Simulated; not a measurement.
Method: DFT PBE, scalar-relativistic, plane waves, PAW. All cells share a 420 eV cutoff and Γ-centred k meshes spaced at most about 0.3 Å⁻¹ (about 0.25 or finer for metals, 2π included). Spin is collinear.

All energies are static (0 K, no zero-point motion).

Two relaxed structures of FeBiO3:

A. (parallel moments up to 2.5 μB)

```
CELL_PARAMETERS angstrom
3.85999 0.00000 0.00000
0.00000 3.85999 0.00000
0.00000 0.00000 3.85999
ATOMIC_POSITIONS crystal
Fe 0.50000 0.50000 0.50000
Bi 0.00000 0.00000 0.00000
O 0.50000 0.50000 0.00000
O 0.00000 0.50000 0.50000
O 0.50000 0.00000 0.50000
```

B. (opposed moments near 3.5 μB on the magnetic atoms; signs in the order of the file + 0 0 − 0 0 0 0 0 0)

```
CELL_PARAMETERS angstrom
2.80981 1.62225 4.67545
-2.80981 1.62225 4.67545
0.00000 -3.24449 4.67545
ATOMIC_POSITIONS crystal
Fe 0.22279 0.22279 0.22279
Bi 0.49992 0.49992 0.49992
Bi 0.99993 0.99993 0.99993
Fe 0.72279 0.72279 0.72279
O 0.03147 0.88733 0.43544
O 0.88733 0.43544 0.03147
O 0.43544 0.03147 0.88733
O 0.53147 0.93543 0.38733
O 0.93543 0.38733 0.53147
O 0.38733 0.53147 0.93543
```

Question: Which is lower in energy, and by how much?

Answer: B is lower, by 176 meV/atom. A has the cubic perovskite type, space group Pm-3m (No. 221), 11.5 Å³/atom and no gap on its mesh; B has the lithium niobate type, space group R3c (No. 161), 12.8 Å³/atom and a gap of 1.08 eV. Counting O atoms around Bi and Fe (those within 1.25 times the shortest such distance or 1.15 times the sum of covalent radii; a plus sign parts nearer from farther groups; the shortest distance is added where it is long for a bond), A has Fe 6, Bi 12 from 2.7 Å and B has Fe 3+3, Bi 6. Their magnetic states differ too, which can make part of the margin. The lower one is the more open, so pressure narrows the difference. Origin: A, reached from a cell as deposited in COD; B, reached from a Materials Project cell. The two hold different spin states, and a Hubbard U can change their order.

Spin–orbit coupling, which can matter for Bi, is left out. Kohn–Sham gaps at this level usually fall short of measured ones. The missing spin–orbit coupling can work the other way here. In such compounds of Fe a zero gap at this level may well be an artefact, since no Hubbard U is applied. Another magnetic order may lie lower.
